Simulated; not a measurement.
TlBiS$_{2}$, one cell by several methods

```yaml
crystal:
  lattice:
    - [2.01016, 1.16057, 7.14184]
    - [-2.01016, 1.16057, 7.14184]
    - [0.00000, -2.32113, 7.14184]
  atoms:
    - { symbol: Tl, position: [0.50000, 0.50000, 0.50000] }
    - { symbol: Bi, position: [0.00000, 0.00000, 0.00000] }
    - { symbol: S, position: [0.26240, 0.26240, 0.26240] }
    - { symbol: S, position: [0.73760, 0.73760, 0.73760] }
```

Atom numbers follow the list: Tl1, Bi2, S3, S4.

The structure is an experimental refinement, used without relaxation. The listed cell was then made from it by scaling, straining or moving an atom.

No spin–orbit coupling, which matters for the heavy atoms here.

All numbers are computed: DFT, PBEsol, PAW with the program's default frozen-core files, scalar-relativistic; DFT, PBEsol, all-electron PAW with datasets made for the crystal, scalar-relativistic; DFT, PBEsol, all-electron LAPW, scalar-relativistic.

For PAW: a Γ-centred 8×8×8 k mesh, Fermi–Dirac smearing of 0.03 eV, cutoff 420 eV, no spin polarisation; the PAW files were made with PBE, and the program remakes their frozen cores for this functional. The crystal-made all-electron datasets (AE datasets) take a cutoff of 260 eV at this cell. LAPW targets a basis error of 1 meV/atom. The runs share mesh, smearing and spin set-up. Plane-wave (PAW) pressures include the program's estimate of the Pulay term.

Stress and pressure are positive in compression.

The change that made this cell: volume scaled by 0.94.

No spin–orbit coupling: at heavy atoms the gradients can be off by tens of per cent for that reason.

```
                                               quantity     PAW  AE datasets    LAPW
                                         pressure (GPa)    3.28         3.30    3.30
                                  force on S3, z (eV/Å)  -0.399       -0.400  -0.400
                                          band gap (eV)   0.101        0.101   0.101
largest principal field gradient Vzz at Tl1 (10²¹ V/m²)   -7.77        -8.04       –
largest principal field gradient Vzz at Bi2 (10²¹ V/m²)    1.99         2.11       –
 largest principal field gradient Vzz at S3 (10²¹ V/m²)   -0.48        -0.48       –
```

PAW's pressure differs from the LAPW value by -0.02 GPa. Datasets made for the crystal and LAPW share parts of one code, so their agreement isn't an independent check.

Timing: 3 timed runs behind this (inputs of 4 atoms) took 12 to 89 s of wall time each, on one thread of Arm Neoverse V2. Launch command: `dft run input.yaml --threads 1 --pin off --max-ram 4096MiB --backend cpu --events-out ev --progress --plain --runs-dir out`. The hosts were shared with other jobs. The program was a development build.
